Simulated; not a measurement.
## Cu3Ge under changes of volume

One of the cells (13.328 Å³/atom); the others are scaled copies at fixed shape and fractional positions:

```
Ge Cu
1.0
     2.72837    0.00000    0.00000
    -1.36419    2.36284    0.00000
     0.00000    0.00000    8.26948
Ge Cu
1 3
Direct
  0.00000 0.00000 0.00000
  0.66667 0.33333 0.25769
  0.66667 0.33333 0.74231
  0.00000 0.00000 0.50000
```

The cell comes from a database or a generator and needn't be the stable form of this composition.

* Program: an electronic-structure code
* Functional: r2SCAN
* Potentials or basis: built-in PAW
* Cutoff: 500 eV (not typed: the program's choice for these potentials)
* k mesh: 11 × 11 × 4
* Occupations: fermi-dirac, width 0.05 eV
* Spin: no spin polarisation

```csv
volume (Å³/atom),energy over the lowest point (meV/atom),pressure (GPa),largest force (eV/Å)
12.528,?,?,?
12.795,0.00,1.0,0.019
13.061,0.54,-1.6,0.004
13.328,5.24,-4.0,0.025
13.594,13.62,-6.1,0.043
13.861,25.26,-7.9,0.059
14.127,39.79,-9.5,0.074
```

Task: What does the run at 12.528 Å³/atom give?

Result: Energy over the lowest point 4.14 meV/atom; pressure 4.0 GPa; largest force 0.044 eV/Å.

Worked out: A Birch-Murnaghan fit of order 3 (a polynomial in V^(-2/3)) to the other rows has its minimum at 12.89 Å³/atom with B0 = V·E''(V) = 130 GPa and B' = 4.8 at fixed shape and positions, which overstates the stiffness. It gives 4.14 meV/atom at 12.528 Å³/atom, against the run's 4.14, and -dE/dV = 4.0 GPa, against 4.0.

Energies are extrapolated to zero smearing.

Caveats: the PAW data sets come from PBE, with cores solved anew for the run's functional, which leaves a small shift of forces and pressure.

Timing: 7 timed runs behind this (r2SCAN single point; inputs of 4 atoms) took 5.3 to 8.1 s of wall time each (median 6.7 s), on 2 threads of Intel Xeon 6975P-C (Granite Rapids). Launch command: `dft run input.yaml --threads 2 --pin off --max-ram 5632MiB --backend cpu --events-out ev --progress --plain --runs-dir out`. The hosts were shared with other jobs. The program was a development build.
